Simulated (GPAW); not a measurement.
# LiPb (R-3m) in GPAW: convergence with plane-wave cutoff (eV)

Aim: find how far plane-wave cutoff (eV) must go before the results for LiPb settle, at LDA. This setting moves, with any that are tied to it; all else stays.

Everything below comes from runs of GPAW 26.7.0. Logs are shortened: lines on timing, memory, paths and dates and some standing lists are left out, and cuts for length are marked. The log counts tension as positive stress, the text compression.

## Step 1: Starting point

It takes space group R-3m (No. 166, trigonal). Conventional cell: a = 4.987 Å, b = 4.987 Å, c = 6.188 Å, α = 90.00°, β = 90.00°, γ = 120.00°. Around Pb (site symmetry -3m) lie 8 Li at 3.06 to 3.09 Å. Li (site symmetry -3m) is surrounded by 8 Pb at 3.06 to 3.09 Å.

## Step 2: With plane-wave cutoff (eV) 300

run.py

```python
from ase.dft.bandgap import bandgap
from ase.io import read, write
from ase.units import GPa
from gpaw import GPAW, PW

atoms = read('LiPb.xyz')

calc = GPAW(mode=PW(300),
            xc='LDA',
            kpts={'size': (6, 6, 6), 'gamma': True},
            occupations={'name': 'fermi-dirac', 'width': 0.05},
            nbands=16,
            convergence={'density': 1e-05, 'energy': 1e-05},
            maxiter=100,
            txt='gpaw.txt')
atoms.calc = calc
energy = atoms.get_potential_energy()
forces = atoms.get_forces()
stress = atoms.get_stress()
calc.write('gs.gpw')
write('result.traj', atoms)
print(f'Energy: {energy:.6f} eV')
print('Forces (eV/A):')
print(forces.round(4))
print('Stress (GPa):', (stress / GPa).round(3))
print('Fermi level:', round(calc.get_fermi_level(), 4), 'eV')
print(f'Gap: {bandgap(calc)[0]:.4f} eV, direct: {bandgap(calc, direct=True)[0]:.4f} eV')
```

LiPb.xyz

```xyz
2
Lattice="2.4935000000 1.4396228962 2.0626666667 -2.4935000000 1.4396228962 2.0626666667 0.0000000000 -2.8792457924 2.0626666667" Properties=species:S:1:pos:R:3 pbc="T T T"
Pb     0.0000000000      0.0000000000      0.0000000000
Li     0.0000000000      0.0000000000      3.0940000001
```

Potentials or basis: the program's PAW data sets (release 1.2.1) made for this functional, pw.

The run is started by

```sh
OMP_NUM_THREADS=1 python run.py
```

gpaw.txt:

```text
__  _  _
 | _ |_)|_||  |
 |__||  | ||/\| - 26.7.0

Input parameters:
  mode=PW(ecut=300.0),
  convergence={'density': 1e-05, 'energy': 1e-05},
  kpts=MonkhorstPack(size=(6, 6, 6), gamma=True),
  maxiter=100,
  nbands=16,
  occupations=Occupations(name='fermi-dirac', width=0.05),
  xc=XC(name='LDA')

Diagonalizing LCAO Hamiltonian
Converting LCAO to pw mode

       Li

       Pb

Atoms  # Å, Bohr magnetons
|   | symbol |        x |        y |        z |    initial magnetic moments |
|---|--------|----------|----------|----------|-----------------------------|
| 0 |     Pb | 0.000000 | 0.000000 | 0.000000 | ( 0.0000,  0.0000,  0.0000) |
| 1 |     Li | 0.000000 | 0.000000 | 3.094000 | ( 0.0000,  0.0000,  0.0000) |

Unit cell  # Å
| periodic |         x |         y |        z |  lengths |    angles |
|----------|-----------|-----------|----------|----------|-----------|
|      yes |  2.493500 |  1.439623 | 2.062667 | 3.541843 | 89.499569 |
|      yes | -2.493500 |  1.439623 | 2.062667 | 3.541843 | 89.499569 |
|      yes |  0.000000 | -2.879246 | 2.062667 | 3.541843 | 89.499569 |

Number of symmetries: 12
Symmetry operations  # r_c * U_cc + t_c -> r_c
|    | kind |            matrix            |
|----|------|------------------------------|
|  0 |  E   |  1, 0, 0,  0, 1, 0,  0, 0, 1 |
|  1 |  σ   |  1, 0, 0,  0, 0, 1,  0, 1, 0 |
|  2 |  σ   |  0, 1, 0,  1, 0, 0,  0, 0, 1 |
|  3 |  C3  |  0, 1, 0,  0, 0, 1,  1, 0, 0 |
|  4 |  C3  |  0, 0, 1,  1, 0, 0,  0, 1, 0 |
|  5 |  σ   |  0, 0, 1,  0, 1, 0,  1, 0, 0 |
|  6 |  C2  |  0, 0,-1,  0,-1, 0, -1, 0, 0 |
|  7 |  S6  |  0, 0,-1, -1, 0, 0,  0,-1, 0 |
|  8 |  S6  |  0,-1, 0,  0, 0,-1, -1, 0, 0 |
|  9 |  C2  |  0,-1, 0, -1, 0, 0,  0, 0,-1 |
| 10 |  C2  | -1, 0, 0,  0, 0,-1,  0,-1, 0 |
| 11 |  i   | -1, 0, 0,  0,-1, 0,  0, 0,-1 |

BZ-sampling:
  Number of BZ points: 216
  Number of IBZ points: 32

  Monkhorst-Pack size: [6, 6, 6]
  Monkhorst-Pack shift: [0.08333333333333333, 0.08333333333333333, 0.08333333333333333]

K-points  # in reciprocal-cell coordinates
|     |                                coordinates |     weight |
|-----|--------------------------------------------|------------|
|   0 | (  0.00000000,   0.00000000,   0.00000000) | 0.00462963 |
|   1 | (  0.16666667,   0.00000000,  -0.16666667) | 0.02777778 |
|   2 | (  0.16666667,   0.00000000,   0.00000000) | 0.02777778 |
|   3 | (  0.16666667,   0.16666667,  -0.16666667) | 0.02777778 |
|   4 | (  0.16666667,   0.16666667,   0.00000000) | 0.02777778 |
|   5 | (  0.16666667,   0.16666667,   0.16666667) | 0.00925926 |
|   6 | (  0.33333333,  -0.16666667,  -0.16666667) | 0.02777778 |
|   7 | (  0.33333333,   0.00000000,  -0.33333333) | 0.02777778 |
|   8 | (  0.33333333,   0.00000000,  -0.16666667) | 0.05555556 |
|   9 | (  0.33333333,   0.00000000,   0.00000000) | 0.02777778 |
| ... |                                            |            |
|  31 | (  0.50000000,   0.50000000,   0.50000000) | 0.00462963 |

Plane wave coefficients: 552
Cutoff: 300.0 eV

Spin-components: 1 (collinear spins)
Bands:           16
Projectors:      9
Spin-degeneracy: 2
Datatype:        complex128

Parallelization:
  kpt:    1
  domain: 1
  band:   1

Density:
  Valence electrons: 15.0
  Components: 1
  Grid points: [15 15 15]
  Charge: 0.0  # |e|

Potential:
  Grid points: [15 15 15]

species:
  Pb:
    name:    Lead
    Z:       82.0
    valence: 14
    core:    68
    charge:  0.0  # [|e|]
    compensation charges:
      type: gauss
      rc: 0.38  # [Å]
      lmax: 2
    cutoffs:
      filter: 2.36  # [Å]
      core: 2.43  # [Å]
    projectors
    | kind |    occ | energy [eV] | rcut [Å] |
    |------|--------|-------------|----------|
    |   6s |  2.000 |     -12.249 |    1.259 |
    |   6p |  2.000 |      -3.713 |    1.275 |
    |   5d | 10.000 |     -21.326 |    1.217 |
    |    s |        |      14.962 |    1.259 |
    |    p |        |      23.498 |    1.275 |
    |    d |        |       5.885 |    1.217 |

    Using partial waves for Pb as LCAO basis

  Li:
    name:    Lithium
    Z:       3.0
    valence: 1
    core:    2
    charge:  0.0  # [|e|]
    compensation charges:
      type: gauss
      rc: 0.33  # [Å]
      lmax: 2
    cutoffs:
      filter: 1.91  # [Å]
      core: 2.55  # [Å]
    projectors
    | kind |    occ | energy [eV] | rcut [Å] |
    |------|--------|-------------|----------|
    |   2s |  1.000 |      -2.874 |    1.058 |
    |   2p |  0.000 |      -1.126 |    1.058 |
    |    s |        |      24.338 |    1.058 |

    Using partial waves for Li as LCAO basis

Reference energy: -567170.542426  # eV

eigensolver:
  PPCG
  Converge bands: occupied
  niter=2

density mixing:
  MSR1-Mixer
  Pratt-step length: 0.05
  Maximum mixing coefficient: 0.75
  Old densities: 10
  SVD Regularization: 0.005
  Good broyden scale: 1.0
  Trust region scale: 1.0
  Backstep threshold: 4.0
  History deletion threshold: 6.0
  Fourier metric: weight=20.0, sigma=0.015

occupation numbers:
  Fermi-Dirac:
    width: 0.0500  # eV

poisson solver:
  ecut: 2400.0  # eV

xc functional:
  name: None

convergence criteria:
[... 6 lines left out ...]
|iter     | |      energy | eigst |  dens |
|---------|-|-------------|-------|-------|
|iter:   1| |   -6.814498 | -0.45 |       |
|iter:   2| |   -6.792888 | -2.70 | -1.45 |
|iter:   3| |   -6.686228 | -2.01 | -1.49 |
|iter:   4| |   -6.684764 | -3.50 | -2.06 |
|iter:   5| |   -6.684906 | -4.25 | -2.43 |
|iter:   6| |   -6.684916 | -6.11 | -3.69 |
|iter:   7| |   -6.684917c| -6.58 | -4.06 |
|iter:   8| |   -6.684917c| -7.61c| -4.56 |
|iter:   9| |   -6.684917c| -8.25c| -5.53c|

Converged in 9 steps
Energy contributions relative to reference atoms: (reference = -567170.542426)

Energy contributions:
  Kinetic:          18.761965
  Coulomb:         -17.999424
  Zero:              0.404302
  External:          0.000000
  Xc:               -7.847497
  Entropy:          -0.008526
  Spinorbit:         0.000000
  ----------------------------
  Free energy:      -6.689180
  Extrapolated:     -6.684917

dipole moment: (0.000000, -0.000000, -26.196675)  # |e|*Ang

Fermi level: 5.551
Eigenvalues  # (at kpt = [0.000, 0.000, 0.000])
| band index |      eig [eV] | occ [0-2] |
|------------|---------------|-----------|
|          0 |       -11.389 |     2.000 |
|          1 |       -11.389 |     2.000 |
|          2 |       -11.145 |     2.000 |
|          3 |       -11.145 |     2.000 |
|          4 |       -11.139 |     2.000 |
|          5 |        -5.157 |     2.000 |
|          6 |         7.514 |     0.000 |
|          7 |         7.514 |     0.000 |
|          8 |         7.612 |     0.000 |
|          9 |        10.798 |     0.000 |
|         10 |        11.929 |     0.000 |
|         11 |        11.929 |     0.000 |
|         12 |        17.736 |     0.000 |
|         13 |        17.969 |     0.000 |
|        ... |               |           |
|         15 |        20.639 |     0.000 |

No gap
No difference between direct/indirect transitions

Forces  # eV/Ang
|       x |       y |        z |
|---------|---------|----------|
| 0.00000 | 0.00000 |  0.00000 |  # Pb   0
| 0.00000 | 0.00000 | -0.00000 |  # Li   1

Stress tensor  # eV/Ang^3
|         x |         y |         z |
|-----------|-----------|-----------|
|  0.047224 | -0.000000 | -0.000000 |
|  0.000000 |  0.047224 | -0.000000 |
| -0.000000 | -0.000000 |  0.050007 |

# Writing to gs.gpw (mode='')
```

stdout:

```text
Energy: -6.684917 eV
Forces (eV/A):
[[ 0.  0.  0.]
 [ 0.  0. -0.]]
Stress (GPa): [ 7.566  7.566  8.012 -0.    -0.    -0.   ]
Fermi level: 5.5506 eV
Gap: 0.0000 eV, direct: 0.0000 eV
```

It took 5.2 s on 1 thread of Arm Neoverse V1, shared host; peak memory 0.13 GiB.

Results:

| Property | Result |
| --- | --- |
| Free energy | -6.6892 eV |
| Pressure | -7.7 GPa |
| Band gap on the k mesh | none (metal or under the smearing width) |

## Step 3: With plane-wave cutoff (eV) 350

Changes to run.py since step 2:

```diff
@@ -7,3 +7,3 @@
 
-calc = GPAW(mode=PW(300),
+calc = GPAW(mode=PW(350),
             xc='LDA',
```

LiPb.xyz is that of step 2.

Potentials or basis: the program's PAW data sets (release 1.2.1) made for this functional, pw.

The run is started by

```sh
OMP_NUM_THREADS=1 python run.py
```

It took 5.5 s on 1 thread of Arm Neoverse V1, shared host; peak memory 0.13 GiB.

What came out:

```
Free energy            : -6.9851 eV
Pressure               : -6.5 GPa
Band gap on the k mesh : none (metal or under the smearing width)
```

## Step 4: With plane-wave cutoff (eV) 400

Changes to run.py since step 3:

```diff
@@ -7,3 +7,3 @@
 
-calc = GPAW(mode=PW(350),
+calc = GPAW(mode=PW(400),
             xc='LDA',
```

LiPb.xyz is that of step 3.

The run is started by

```sh
OMP_NUM_THREADS=1 python run.py
```

Run time: 8.7 s. Hardware: 1 thread of Arm Neoverse V1, shared host; peak memory 0.13 GiB.

What came out:

```
Free energy            : -7.1458 eV
Pressure               : -4.6 GPa
Band gap on the k mesh : none (metal or under the smearing width)
```

## Step 5: With plane-wave cutoff (eV) 500

Changes to run.py since step 4:

```diff
@@ -7,3 +7,3 @@
 
-calc = GPAW(mode=PW(400),
+calc = GPAW(mode=PW(500),
             xc='LDA',
```

LiPb.xyz is that of step 4.

The run is started by

```sh
OMP_NUM_THREADS=1 python run.py
```

Run time: 8.2 s. Hardware: 1 thread of Arm Neoverse V1, shared host; peak memory 0.14 GiB.

What came out:

```
Free energy            : -7.2287 eV
Pressure               : -2.9 GPa
Band gap on the k mesh : none (metal or under the smearing width)
```

## Step 6: With plane-wave cutoff (eV) 600

Changes to run.py since step 5:

```diff
@@ -7,3 +7,3 @@
 
-calc = GPAW(mode=PW(500),
+calc = GPAW(mode=PW(600),
             xc='LDA',
```

LiPb.xyz is that of step 5.

Potentials or basis: the program's PAW data sets (release 1.2.1) made for this functional, pw.

The run is started by

```sh
OMP_NUM_THREADS=1 python run.py
```

It took 14 s on 1 thread of Arm Neoverse V1, shared host; peak memory 0.15 GiB.

It converged, with:

```yaml
Free_energy: -7.2337 eV
Pressure: -2.7 GPa
Band_gap_on_the_k_mesh: none (metal or under the smearing width)
```

## Step 7: With plane-wave cutoff (eV) 700

Changes to run.py since step 6:

```diff
@@ -7,3 +7,3 @@
 
-calc = GPAW(mode=PW(600),
+calc = GPAW(mode=PW(700),
             xc='LDA',
```

LiPb.xyz is that of step 6.

The run is started by

```sh
OMP_NUM_THREADS=1 python run.py
```

It took 16 s on 1 thread of Arm Neoverse V1, shared host; peak memory 0.16 GiB.

It converged, with:

| Item | Value |
| --- | --- |
| Free energy | -7.2339 eV |
| Pressure | -2.7 GPa |
| Band gap on the k mesh | none (metal or under the smearing width) |

## Step 8: With plane-wave cutoff (eV) 800

Changes to run.py since step 7:

```diff
@@ -7,3 +7,3 @@
 
-calc = GPAW(mode=PW(700),
+calc = GPAW(mode=PW(800),
             xc='LDA',
```

LiPb.xyz is that of step 7.

The run is started by

```sh
OMP_NUM_THREADS=1 python run.py
```

Wall time 17 s (1 thread of Arm Neoverse V1, shared host); peak memory 0.17 GiB.

It converged, with:

```
Free energy            : -7.2343 eV
Pressure               : -2.7 GPa
Band gap on the k mesh : none (metal or under the smearing width)
```

## Step 9: With plane-wave cutoff (eV) 1000

Changes to run.py since step 8:

```diff
@@ -7,3 +7,3 @@
 
-calc = GPAW(mode=PW(800),
+calc = GPAW(mode=PW(1000),
             xc='LDA',
```

LiPb.xyz is that of step 8.

Potentials or basis: the program's PAW data sets (release 1.2.1) made for this functional, pw.

The run is started by

```sh
OMP_NUM_THREADS=1 python run.py
```

Run time: 24 s. Hardware: 1 thread of Arm Neoverse V1, shared host; peak memory 0.19 GiB.

The run converged. Its results:

* Free energy: -7.2345 eV
* Pressure: -2.7 GPa
* Band gap on the k mesh: none (metal or under the smearing width)

## Step 10: With plane-wave cutoff (eV) 1200

Changes to run.py since step 9:

```diff
@@ -7,3 +7,3 @@
 
-calc = GPAW(mode=PW(1000),
+calc = GPAW(mode=PW(1200),
             xc='LDA',
```

LiPb.xyz is that of step 9.

The run is started by

```sh
OMP_NUM_THREADS=1 python run.py
```

Wall time 32 s (1 thread of Arm Neoverse V1, shared host); peak memory 0.22 GiB.

It converged, with:

```yaml
Free_energy: -7.2345 eV
Pressure: -2.7 GPa
Band_gap_on_the_k_mesh: none (metal or under the smearing width)
```

## Step 11: The series at a glance

```tsv
plane-wave cutoff (eV)	energy less the tightest run, at zero smearing (meV/atom)	pressure (GPa)	SCF cycles	CPU time (s)	peak memory (GiB)
300	272.69	-7.71	9	5.2	0.13
350	124.70	-6.50	9	5.5	0.13
400	44.39	-4.61	9	8.7	0.13
500	2.92	-2.87	9	8.2	0.14
600	0.41	-2.65	9	14	0.15
700	0.32	-2.66	9	16	0.16
800	0.14	-2.66	9	17	0.17
1000	0.01	-2.65	9	24	0.19
1200	0.00	-2.65	9	32	0.22
```

Against the tightest run, the energy stays within 1 meV/atom from 600 on; the pressure stays within 0.1 GPa from 600 on. The tightest run that finished is the yardstick and may itself not be fully converged.
